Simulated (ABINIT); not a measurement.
# TaN (Fm-3m) in ABINIT: settings compared

The runs below take TaN through single point, with r2SCAN, PBE.

Program: ABINIT 10.8.3 (patched build). These are calculated values, not measurements. Logs are shortened: lines on timing, memory, paths and dates and some standing lists are left out, and cuts for length are marked. The log counts tension as positive stress, the text compression.

### Step 1. Starting point

It takes space group Fm-3m (No. 225, cubic). Conventional cell: a = 4.423 Å, b = 4.423 Å, c = 4.423 Å, α = 90.00°, β = 90.00°, γ = 90.00°. Ta (site symmetry m-3m) is surrounded by 6 N at 2.21 Å. Around N (site symmetry m-3m) lie 6 Ta at 2.21 Å.

The cell comes from a database or a generator and needn't be the stable form of this composition.

### Step 2. Single point, r2SCAN

run.abi

```
# Pseudopotentials
pp_dirpath "./"
pseudos "Ta.GGA_PBE-JTH.xml, N.GGA_PBE-JTH.xml"

# Structure
acell 3*1.0 Angstrom
rprim
     0.0000000000     2.2113230000     2.2113230000
     2.2113230000     0.0000000000     2.2113230000
     2.2113230000     2.2113230000     0.0000000000
ntypat 2
znucl 73 7
natom 2
typat 1 2
xred
     0.5000000000     0.5000000000     0.5000000000
     0.0000000000     0.0000000000     0.0000000000

# Plane-wave basis
ecut 30.0
pawecutdg 52.0

# k points
kptopt 1
ngkpt 8 8 8
nshiftk 1
shiftk 0.0 0.0 0.0

# Exchange and correlation
ixc -497498
usekden 1
pawxcdev 0

# Bands and occupations
nband 13
occopt 3
tsmear 0.05 eV

# SCF cycle
nstep 100
tolvrs 1.0e-7

# Output
iomode 3
prtwf 0
prtden 0
prteig 0
prtebands 0
```

Potentials or basis: JTH PAW PBE v2.0.

Command:

```bash
$ abinit run.abi > log 2>&1
```

run.abo:

```text
.Version 10.8.3 of ABINIT
 Symmetries : space group Fm -3 m (#225); Bravais cF (face-center cubic)
================================================================================
 Values of the parameters that define the memory need of the present run
     intxc =       0    ionmov =       0      iscf =      17    lmnmax =      18
     lnmax =       6     mgfft =      30  mpssoang =       3    mqgrid =    3001
     natom =       2  nloc_mem =       2    nspden =       1   nspinor =       1
    nsppol =       1      nsym =      48    n1xccc =       1    ntypat =       2
    occopt =       3   xclevel =       2
       mpw =        1159          nfft =       27000          nkpt =          29
 PAW method is used; the additional fine FFT grid is defined by:
   mgfftf=        40    nfftf =     64000
================================================================================
================================================================================

--------------------------------------------------------------------------------
------------- Echo of variables that govern the present computation ------------
--------------------------------------------------------------------------------
 -outvars: echo values of preprocessed input variables --------
            acell      1.8897261259E+00  1.8897261259E+00  1.8897261259E+00 Bohr
              amu      1.80947900E+02  1.40067400E+01
             ecut      3.00000000E+01 Hartree
              ixc     -497498
         kptrlatt        8    0    0      0    8    0      0    0    8
          kptrlen      4.72776668E+01
            natom           2
            nband          13
            ngfft          30      30      30
          ngfftdg          40      40      40
             nkpt          29
            nstep         100
             nsym          48
           ntypat           2
           occopt           3
        pawecutdg      5.20000000E+01 Hartree
         pawxcdev           0
           prtden           0
        prtebands           0
           prteig           0
          prtkden           1
            prtwf           0
            rprim      0.0000000000E+00  2.2113230000E+00  2.2113230000E+00
                       2.2113230000E+00  0.0000000000E+00  2.2113230000E+00
                       2.2113230000E+00  2.2113230000E+00  0.0000000000E+00
          spgroup         225
           tolvrs      1.00000000E-07
           tsmear      1.83746611E-03 Hartree
            typat      1  2
          usekden           1
           useylm           1
           xangst      2.2113230000E+00  2.2113230000E+00  2.2113230000E+00
                       0.0000000000E+00  0.0000000000E+00  0.0000000000E+00
            xcart      4.1787948459E+00  4.1787948459E+00  4.1787948459E+00
                       0.0000000000E+00  0.0000000000E+00  0.0000000000E+00
             xred      5.0000000000E-01  5.0000000000E-01  5.0000000000E-01
                       0.0000000000E+00  0.0000000000E+00  0.0000000000E+00
            znucl       73.00000    7.00000

================================================================================

 chkinp: Checking input parameters for consistency.

================================================================================
== DATASET  1 ==================================================================

--- !DatasetInfo
iteration_state: {dtset: 1, }
dimensions: {natom: 2, nkpt: 29, mband: 13, nsppol: 1, nspinor: 1, nspden: 1, mpw: 1159, }
cutoff_energies: {ecut:  30.0, pawecutdg:  52.0, }
electrons: {nelect:   1.80000000E+01, charge:   0.00000000E+00, occopt:   3.00000000E+00, tsmear:   1.83746611E-03, }
meta: {optdriver: 0, ionmov: 0, optcell: 0, iscf: 17, paral_kgb: 0, }
...

 Real(R)+Recip(G) space primitive vectors, cartesian coordinates (Bohr,Bohr^-1):
 R(1)=  0.0000000  4.1787948  4.1787948  G(1)= -0.1196517  0.1196517  0.1196517
 R(2)=  4.1787948  0.0000000  4.1787948  G(2)=  0.1196517 -0.1196517  0.1196517
 R(3)=  4.1787948  4.1787948  0.0000000  G(3)=  0.1196517  0.1196517 -0.1196517
 Unit cell volume ucvol=  1.4594296E+02 bohr^3
 Angles (23,13,12)=  6.00000000E+01  6.00000000E+01  6.00000000E+01 degrees

 Coarse grid specifications (used for wave-functions):

 getcut: wavevector=  0.0000  0.0000  0.0000  ngfft=  30  30  30
         ecut(hartree)=     30.000   => boxcut(ratio)=   2.06116

 Fine grid specifications (used for densities):

 getcut: wavevector=  0.0000  0.0000  0.0000  ngfft=  40  40  40
         ecut(hartree)=     52.000   => boxcut(ratio)=   2.08510

--- Pseudopotential description ------------------------------------------------
[... 55 lines left out ...]
 Total kinetic energy density [Ha/Bohr^3]
)     Maximum=    2.6981E+00  at reduced coord.    0.0000    0.0000    0.0000
)     Minimum=    1.0792E-02  at reduced coord.    0.2500    0.2500    0.2500
   Integrated=    1.2028E+01
--------------------------------------------------------------------------------

 Cartesian components of stress tensor (hartree/bohr^3)
  sigma(1 1)=  1.12726034E-04  sigma(3 2)=  0.00000000E+00
  sigma(2 2)=  1.12726034E-04  sigma(3 1)=  0.00000000E+00
  sigma(3 3)=  1.12726034E-04  sigma(2 1)=  0.00000000E+00

--- !ResultsGS
iteration_state: {dtset: 1, }
comment   : Summary of ground state results
lattice_vectors:
- [  0.0000000,   4.1787948,   4.1787948, ]
- [  4.1787948,   0.0000000,   4.1787948, ]
- [  4.1787948,   4.1787948,   0.0000000, ]
lattice_lengths: [   5.90971,    5.90971,    5.90971, ]
lattice_angles: [ 60.000,  60.000,  60.000, ] # degrees, (23, 13, 12)
lattice_volume:   1.4594296E+02
convergence: {deltae: -1.042E-09, res2:  3.697E-08, residm:  8.913E-06, diffor: null, }
etotal    :  -2.70607821E+01
entropy   :   0.00000000E+00
fermie    :   2.29373097E-01
cartesian_stress_tensor: # hartree/bohr^3
- [  1.12726034E-04,   0.00000000E+00,   0.00000000E+00, ]
- [  0.00000000E+00,   1.12726034E-04,   0.00000000E+00, ]
- [  0.00000000E+00,   0.00000000E+00,   1.12726034E-04, ]
pressure_GPa:  -3.3165E+00
xred      :
- [  5.0000E-01,   5.0000E-01,   5.0000E-01, Ta]
- [  0.0000E+00,   0.0000E+00,   0.0000E+00,  N]
cartesian_forces: # hartree/bohr
- [ -0.00000000E+00,  -0.00000000E+00,  -0.00000000E+00, ]
- [ -0.00000000E+00,  -0.00000000E+00,  -0.00000000E+00, ]
force_length_stats: {min:   0.00000000E+00, max:   0.00000000E+00, mean:   0.00000000E+00, }
...

 Integrated electronic density in atomic spheres:
 ------------------------------------------------
 Atom  Sphere_radius  Integrated_density
    1        2.41973         10.69802849
    2        1.20497          2.54714290

================================================================================

 ----iterations are completed or convergence reached----

 Mean square residual over all n,k,spin=   49.322E-09; max=  89.133E-07
 reduced coordinates (array xred) for    2 atoms
       0.500000000000      0.500000000000      0.500000000000
       0.000000000000      0.000000000000      0.000000000000
 rms dE/dt=  0.0000E+00; max dE/dt=  0.0000E+00; dE/dt below (all hartree)
    1       0.000000000000      0.000000000000      0.000000000000
    2       0.000000000000      0.000000000000      0.000000000000

 cartesian coordinates (angstrom) at end:
    1      2.21132300000000     2.21132300000000     2.21132300000000
    2      0.00000000000000     0.00000000000000     0.00000000000000

 cartesian forces (hartree/bohr) at end:
    1     -0.00000000000000    -0.00000000000000    -0.00000000000000
    2     -0.00000000000000    -0.00000000000000    -0.00000000000000
 frms,max,avg= 0.0000000E+00 0.0000000E+00   0.000E+00  0.000E+00  0.000E+00 h/b

 cartesian forces (eV/Angstrom) at end:
    1     -0.00000000000000    -0.00000000000000    -0.00000000000000
    2     -0.00000000000000    -0.00000000000000    -0.00000000000000
 frms,max,avg= 0.0000000E+00 0.0000000E+00   0.000E+00  0.000E+00  0.000E+00 e/A
 length scales=  1.889726125908  1.889726125908  1.889726125908 bohr
              =  1.000000000000  1.000000000000  1.000000000000 angstroms
 Fermi (or HOMO) energy (hartree) =   0.22937   Average Vxc (hartree)=  -0.51266
 Eigenvalues (hartree) for nkpt=  29  k points:
 kpt#   1, nband= 13, wtk=  0.00195, kpt=  0.0000  0.0000  0.0000 (reduced coord)
  -2.40601   -1.13890   -1.13890   -1.13890   -0.50179    0.07664    0.07664    0.07664
   0.14954    0.14954    0.14954    0.23259    0.23259
      occupation numbers for kpt#   1
   2.00000    2.00000    2.00000    2.00000    2.00000    2.00000    2.00000    2.00000
   2.00000    2.00000    2.00000    0.29596    0.29596
 prteigrs : prtvol=0 or 1, do not print more k-points.

--- !EnergyTerms
iteration_state     : {dtset: 1, }
comment             : Components of total free energy in Hartree
kinetic             :  1.20280773645807E+01
hartree             :  8.19351944373350E+00
xc                  : -1.02671712892973E+01
Ewald energy        : -6.16881514544083E+01
psp_core            :  9.86716770776381E+00
local_psp           : -1.14190602227732E+01
PAW spherical_terms :  2.62250882331196E+01
internal            : -2.70605302172812E+01
'-kT*entropy'       : -2.35719906803593E-04
total_energy        : -2.70607659371880E+01
total_energy_eV     : -7.36360954028909E+02
...

--- !EnergyTermsDC
iteration_state     : {dtset: 1, }
comment             : '"Double-counting" decomposition of free energy'
band_energy         : -1.25117844216120E+01
Ewald energy        : -6.16881514544083E+01
psp_core            :  9.86716770776381E+00
xc_dc               : -1.10657963226513E+01
PAW spherical_terms :  4.83380181311182E+01
internal            : -2.70605463597896E+01
'-kT*entropy'       : -2.35719906803593E-04
total_energy_dc     : -2.70607820796964E+01
total_energy_dc_eV  : -7.36361393288940E+02
...

--- !EnergyTermsWithPAWCore
iteration_state     : {dtset: 1, }
comment             : 'Components of total free energy, including PAW core contributions'
Total energy        : -1.56602389801903E+04
Total energy DC     : -1.56602389963328E+04
Total energy (eV)   : -4.26136811594325E+05
Total energy DC (eV): -4.26136812033585E+05
...

 Cartesian components of stress tensor (hartree/bohr^3)
  sigma(1 1)=  1.12726034E-04  sigma(3 2)=  0.00000000E+00
  sigma(2 2)=  1.12726034E-04  sigma(3 1)=  0.00000000E+00
  sigma(3 3)=  1.12726034E-04  sigma(2 1)=  0.00000000E+00

-Cartesian components of stress tensor (GPa)         [Pressure= -3.3165E+00 GPa]
- sigma(1 1)=  3.31651442E+00  sigma(3 2)=  0.00000000E+00
- sigma(2 2)=  3.31651442E+00  sigma(3 1)=  0.00000000E+00
- sigma(3 3)=  3.31651442E+00  sigma(2 1)=  0.00000000E+00

== END DATASET(S) ==============================================================
================================================================================

 -outvars: echo values of variables after computation  --------
            acell      1.8897261259E+00  1.8897261259E+00  1.8897261259E+00 Bohr
           etotal     -2.7060782080E+01
            fcart     -0.0000000000E+00 -0.0000000000E+00 -0.0000000000E+00
                      -0.0000000000E+00 -0.0000000000E+00 -0.0000000000E+00
            rprim      0.0000000000E+00  2.2113230000E+00  2.2113230000E+00
                       2.2113230000E+00  0.0000000000E+00  2.2113230000E+00
                       2.2113230000E+00  2.2113230000E+00  0.0000000000E+00
           strten      1.1272603378E-04  1.1272603378E-04  1.1272603378E-04
                       0.0000000000E+00  0.0000000000E+00  0.0000000000E+00
           xangst      2.2113230000E+00  2.2113230000E+00  2.2113230000E+00
                       0.0000000000E+00  0.0000000000E+00  0.0000000000E+00
             xred      5.0000000000E-01  5.0000000000E-01  5.0000000000E-01
                       0.0000000000E+00  0.0000000000E+00  0.0000000000E+00
 Calculation completed.
```

Wall time 83 s (1 thread of Arm Neoverse V2, shared host); peak memory 0.13 GiB.

What came out:

* Free energy: -736.3614 eV
* Pressure: -3.3 GPa
* Band gap on the k mesh: none (metal or under the smearing width)
* Valence electrons inside the program's atomic spheres: Ta 10.70; N 2.55

Caveat: totals of a meta-GGA on PAW files have another zero than those of a GGA; the PAW data sets were made with another functional, which shifts forces and pressure a little.

### Step 3. Single point, PBE

run.abi

```
pp_dirpath "./"
pseudos "Ta.GGA_PBE-JTH.xml, N.GGA_PBE-JTH.xml"

acell 3*1.0 Angstrom
rprim
     0.0000000000     2.2113230000     2.2113230000
     2.2113230000     0.0000000000     2.2113230000
     2.2113230000     2.2113230000     0.0000000000
ntypat 2
znucl 73 7
natom 2
typat 1 2
xred
     0.5000000000     0.5000000000     0.5000000000
     0.0000000000     0.0000000000     0.0000000000

ecut 25.0
pawecutdg 47.0

kptopt 1
ngkpt 4 4 4
nshiftk 1
shiftk 0.0 0.0 0.0

ixc 11

nband 13
occopt 3
tsmear 0.00183747

nstep 100
tolvrs 1.0e-9

iomode 3
prtwf 0
prtden 0
prteig 0
prtebands 0
```

Potentials or basis: JTH PAW PBE v2.0.

Command:

```bash
$ abinit run.abi > log 2>&1
```

It took 8.7 s on 1 thread of Arm Neoverse V2, shared host; peak memory 0.11 GiB.

It converged, with:

* Free energy: -1879.2564 eV
* Band gap on the k mesh: none (metal or under the smearing width)
* Valence electrons inside the program's atomic spheres: Ta 10.72; N 2.54

Levels at points of the mesh, in eV from the Fermi level:
```
           k point  band 5  band 6  band 7  band 8  band 9  band 10  band 11  band 12  band 13
(0.00, 0.00, 0.00)  -18.56   -3.66   -3.66   -3.66   -1.82    -1.82    -1.82     0.30     0.30
(0.50, 0.00, 0.00)  -15.69  -10.05   -7.28   -7.28    2.10     2.10     2.15     3.96     7.56
(0.50, 0.50, 0.00)  -17.34   -6.45   -5.12   -4.47   -4.47     2.31     3.71     3.71     4.57
```

Caveat: the k mesh is coarse (spacing up to 0.62 Å⁻¹), so the values aren't converged; the cutoff is too short for stress, so the log's stress isn't used. The run has no spin-orbit coupling, so splittings on Ta are missing.
